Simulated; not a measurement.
LuCuS2

The computed numbers are results of PBEsol, scalar-relativistic (no spin polarisation) in a plane-wave PAW code at 420 eV, 10×10×6 k-mesh, Gaussian smearing of 0.05 eV. The datasets are the program's generated set soft_2.

```
CELL_PARAMETERS angstrom
3.79904 0.00000 0.00000
-1.89952 3.29007 0.00000
0.00000 0.00000 5.98915
ATOMIC_POSITIONS crystal
Cu 0.66667 0.33333 0.39246
Lu 0.33333 0.66667 0.00528
S 0.66667 0.33333 0.77082
S 0.00000 0.00000 0.27444
```

The chain of runs began from a structure of the Materials Project database, expanded in volume; all values here are this work's own. Such entries can be computed or ordered models and not known phases.

Cell and atoms are those of this level's equilibrium.

Path: Γ–M–K–Γ–A–L–H–A | L–M | H–K, with Γ = (0.000, 0.000, 0.000), M = (0.500, 0.000, 0.000), K = (0.333, 0.333, 0.000), A = (0.000, 0.000, 0.500), L = (0.500, 0.000, 0.500), H = (0.333, 0.333, 0.500) in reciprocal vectors of the calculation's cell.

**Question.** Is it a metal or an insulator, and if it has a gap, where are the band edges on this path?

**Answer.** An insulator with a gap of 1.19 eV on the path, the valence band topping at Γ and the conduction band bottoming at L; the smallest direct gap is 1.80 eV.

Levels between -6 and 6 eV from the Fermi level at the path's named points:
```tsv
point	below E_F (eV)	above E_F (eV)
Γ	-5.48 -5.48 -5.35 -5.25 -5.23 -5.23 -5.19 -5.05 -5.05 -3.95 -3.33 -3.33 -2.74 -2.74 -0.78 -0.59 -0.59	1.21 2.01 2.01 2.08 3.63 3.63 3.66
M	-5.41 -5.40 -5.25 -5.25 -5.23 -5.22 -5.22 -4.97 -4.69 -4.55 -4.36 -3.30 -3.05 -2.86 -2.61 -2.46 -2.05	0.79 3.62 4.07 4.35 4.79 5.37
K	-5.29 -5.26 -5.24 -5.24 -5.23 -5.22 -5.20 -4.80 -4.39 -4.05 -4.00 -3.24 -2.85 -2.63 -2.31 -2.00	2.30 3.06 3.08 4.04 4.74 4.88
A	-5.82 -5.53 -5.48 -5.48 -5.24 -5.23 -5.23 -5.19 -5.07 -5.07 -4.17 -3.39 -3.39 -2.39 -2.39 -1.90 -1.10 -1.10	1.29 1.85 1.85 3.38 4.83 4.83 5.06
L	-5.41 -5.38 -5.31 -5.25 -5.24 -5.22 -5.22 -5.21 -4.96 -4.58 -3.86 -3.33 -2.95 -2.93 -2.75 -1.56 -1.42	0.59 2.78 3.48 4.10 4.25 4.74 5.71
H	-5.29 -5.28 -5.26 -5.26 -5.22 -5.22 -5.20 -4.96 -4.47 -3.95 -3.73 -3.31 -2.85 -2.41 -2.19 -2.02	2.06 2.82 3.00 4.56 5.34 5.81
```

Formal charges Cu⁺, Lu³⁺, S²⁻ balance and leave closed shells on every ion, so a band insulator is expected, and the gap is 1.19 eV.

Within 0.6 eV of the edges the projected states are 54 % S 3p at the top of the valence band and 66 % Lu 5d at the bottom of the conduction band. The valence edge mixes anion p with metal states, so the bond is partly covalent and the gap isn't a plain transfer from S to Lu.

Semilocal functionals underestimate band gaps, commonly by a third or more. Spin–orbit coupling, which matters for such heavy elements, is left out.

Timing: the PBEsol single point behind this (4 atoms in its input) took 57 s of wall time on 4 threads (processor not recorded). The command was `dft run input.yaml --threads 4 --pin off --max-ram 4096MiB --backend cpu --events-out ev --progress --plain --runs-dir out`. The program was a development build.
